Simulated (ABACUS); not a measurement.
SrFeO3:

```xyz
5
Lattice="3.8288 0.0000 0.0000 0.0000 3.8288 0.0000 0.0000 0.0000 3.8288" Properties=species:S:1:pos:R:3 pbc="T T T"
Sr    0.0000    0.0000    0.0000
Fe    1.9144    1.9144    1.9144
O     1.9144    1.9144    0.0000
O     1.9144    0.0000    1.9144
O     0.0000    1.9144    1.9144
```

The cell is a database's computed one.

* Program: ABACUS 3.10.1
* Task: single point
* Functional: PBEsol
* Potentials or basis: PseudoDojo NC SR 0.4.1 PBEsol standard
* Cutoff: 1225 eV
* Density cutoff: 4898 eV
* Basis: plane waves
* k mesh: 7 × 7 × 7
* Occupations: fermi-dirac, width 0.05 eV
* Spin: collinear spin, ferromagnetic start
* Starting moments: [0.0, 3.0, 0.0, 0.0, 0.0] μB

On this cell: pressure -4.3 GPa; largest force zero by symmetry; net moment 3.75 μB per cell; band gap on the k mesh none (metal or under the smearing width).

The same run follows on a disturbed copy (atoms moved at random, drawn with an rms of 0.05 Å):

```
CELL_PARAMETERS angstrom
3.82881 0.00000 0.00000
0.00000 3.82881 0.00000
0.00000 0.00000 3.82881
ATOMIC_POSITIONS crystal
Sr 0.01622 0.99357 0.99312
Fe 0.50337 0.49486 0.50026
O 0.50995 0.50521 0.98487
O 0.51667 0.00017 0.49086
O 0.02066 0.50589 0.50526
```

What does the disturbed cell give?

The energy (extrapolated to zero smearing) moves by +8.2 meV/atom; pressure -3.6 GPa; largest force 0.641 eV/Å; net moment 3.73 μB per cell; band gap on the k mesh none (metal or under the smearing width).

Forces in eV/Å, atoms in the order of the input:
```
Sr  -0.106  0.076  0.051
Fe   0.403  0.155 -0.254
O    0.130 -0.150  0.609
O    0.013  0.086 -0.081
O   -0.441 -0.165 -0.325
```

Stress tensor (GPa, compression positive):
```
-3.27  0.00  0.13
 0.00 -3.99  0.04
 0.13  0.04 -3.41
```

Caveats: a cell with one magnetic atom can't hold antiferromagnetic order, which such compounds often take; semilocal functionals often make such compounds metallic where correlation or magnetic order opens a gap, which also shifts bond lengths.

Of two timed runs behind this (PBEsol single point; inputs of 5 atoms), the shorter took 33 s of wall time and the longer 4.6 min, on 4 MPI ranks of Intel Xeon Platinum 8488C (Sapphire Rapids). Launch command: `OMP_NUM_THREADS=1 mpirun -np 4 abacus > log`. The hosts were shared with other jobs, which can slow a run.
